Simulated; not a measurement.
The system is NbRh.

```
Rh Nb
1.0
     2.84200    0.00000    0.00000
     0.00000    2.84200    0.00000
     0.00000    0.00000    3.80900
Rh Nb
1 1
Direct
  0.50000 0.50000 0.50000
  0.00000 0.00000 0.00000
```

| Quantity | Value |
| --- | --- |
| Program | unnamed code |
| Task | relaxation of cell and atoms |
| Functional | PBE |
| Dispersion | D3(BJ) |
| Potentials or basis | built-in PAW |
| Cutoff | 420 eV (not typed: the program's choice for these potentials) |
| k mesh | 9 × 9 × 7 |
| Occupations | fermi-dirac, width 0.05 eV |
| Spin | no spin polarisation |

At the start: volume 15.38 Å³/atom.

**Question.** Where does the relaxation end?

**Answer.** It ends after 4 steps and the volume is 15.33 Å³/atom (-0.3 %); space group P4/mmm (No. 123, to 0.05 Å).

The path:
| step | energy change (eV) | largest force (eV/Å) | volume (Å³) |
| --- | --- | --- | --- |
| 1 | 0.0000 | 0.0000 | 30.77 |
| 2 | -0.0043 | 0.0000 | 30.69 |
| 3 | -0.0043 | 0.0000 | 30.67 |
| 4 | -0.0043 | 0.0000 | 30.67 |

Final structure:
```yaml
crystal:
  lattice:
    - [2.82306, 0.00000, 0.00000]
    - [0.00000, 2.82306, 0.00000]
    - [0.00000, 0.00000, 3.84794]
  atoms:
    - { symbol: Rh, position: [0.50000, 0.50000, 0.50000] }
    - { symbol: Nb, position: [0.00000, 0.00000, 0.00000] }
```

Caveat: the plane-wave basis is chosen anew once the cell has moved, so the energies of steps on either side of that aren't comparable; pairwise dispersion overbinds metals, which lowers pressure and volume.

Cost: the PBE+D3(BJ) cell relaxation behind this (2 atoms in its input) took 6.4 s of wall time on 2 threads of Arm Neoverse V1, with a peak memory of 0.33 GiB. The command was `dft run input.yaml --threads 2 --pin off --max-ram 5632MiB --backend cpu --events-out ev --progress --plain --runs-dir out`. The host was shared, so the time is rough. The program was a development build.
